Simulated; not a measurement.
## BaPd2As2

Method: PBE with spin–orbit coupling; two-component spinors; PAW, 420 eV, 6×6×6 k-mesh, Gaussian smearing of 0.05 eV; PAW files: the program's generated set soft_2.

```yaml
crystal:
  lattice:
    - [4.38920, 0.00000, 0.00000]
    - [0.00000, 4.38920, 0.00000]
    - [0.00000, 0.00000, 5.83124]
  atoms:
    - { symbol: As, position: [0.50000, 0.50000, 0.73255] }
    - { symbol: As, position: [0.50000, 0.50000, 0.26745] }
    - { symbol: Ba, position: [0.00000, 0.00000, 0.00000] }
    - { symbol: Pd, position: [0.50000, 0.00000, 0.50000] }
    - { symbol: Pd, position: [0.00000, 0.50000, 0.50000] }
```

The chain of runs began from a structure of the Materials Project database, expanded in volume; all values here are this work's own. Such entries can be computed or ordered models and not known phases.

The run above is the reference. The same cell was run again with other input settings; several of them aren't fit for production, so the rows show the settings' effect and aren't properties of the material.

| keys changed | outcome | ΔE (meV/atom) | P (GPa) | gap on the mesh (eV) | cell moment (μB) | largest force component (eV/Å) | SCF iterations | rough core-seconds | new warnings |
| --- | --- | --- | --- | --- | --- | --- | --- | --- | --- |
| none (reference) | converged | 0.0 | 0.0 | metal | 0.00 (no moment typed) | 0.000 | – | – | – |
| scf.occupations.method: "gaussian" → "methfessel_paxton"; scf.occupations.width: 0.05 → 0.01 | converged | 0.0 | -0.1 | metal | 0.00 (no moment typed) | 0.008 | 12 | 110 | – |
| kpoints.mp_grid.grid: [6, 6, 6] → [4, 4, 4] | converged | 40.8 | 0.2 | metal | 0.00 (no moment typed) | 0.104 | 11 | 50 | – |
| scf.lower_state_search: "off"; hamiltonian.hubbard: {"sites": [{"species": "Pd", "l": "d", "u_eff": 6.0}], "double_counting": "amf"} | converged | – | 0.6 | metal | 0.00 (no moment typed) | 0.023 | 12 | 260 | filled band counts differ across k points |
| kpoints.mp_grid.grid: [6, 6, 6] → [8, 8, 8]; hamiltonian.xc: "pbe" → "r2scan" | converged | – | -1.5 | metal | 0.00 (no moment typed) | 0.440 | 12 | 300 | cutoff below recommended |
| scf.eigensolver.kind: "davidson" | converged | 0.0 | 0.0 | metal | 0.00 (no moment typed) | 0.000 | 12 | 230 | – |
| scf.convergence.dr2_threshold: 1e-11 | converged | 0.0 | 0.0 | metal | 0.00 (no moment typed) | 0.000 | 16 | 140 | – |

These changes also left energy (to 0.1 meV/atom), pressure, gap, moment and forces as in the reference: basis.ecutrho_ratio: 4 → 9.

ΔE is the energy with the smearing extrapolated to zero. It is left out where the change alters the Hamiltonian or the spin treatment. The varied runs start from atomic densities (corrected by the program's trained start where that serves), with the default search for lower states unless a row changes it.

Task: What happens with these changes: hamiltonian.xc: "pbe" → "rpbe"; hamiltonian.dispersion: "d3bjatm"; kpoints.mp_grid.grid: [6, 6, 6] → [8, 8, 8]?

Result: outcome converged, P (GPa) -20.9, gap on the mesh (eV) metal, cell moment (μB) 0.00 (no moment typed), largest force component (eV/Å) 0.045, SCF iterations 11, rough core-seconds 200.

Changing scf.eigensolver.kind only steers the path to self-consistency, so the energy stays within 0.5 meV/atom.

The pair part of a dispersion correction pulls inward (a three-body part mostly pushes out), and in metals and ionic crystals with large ions it often overbinds.

Hardware for the timed runs behind this: 4 threads of Arm Neoverse V2. The hosts were shared, and the program was a development build.
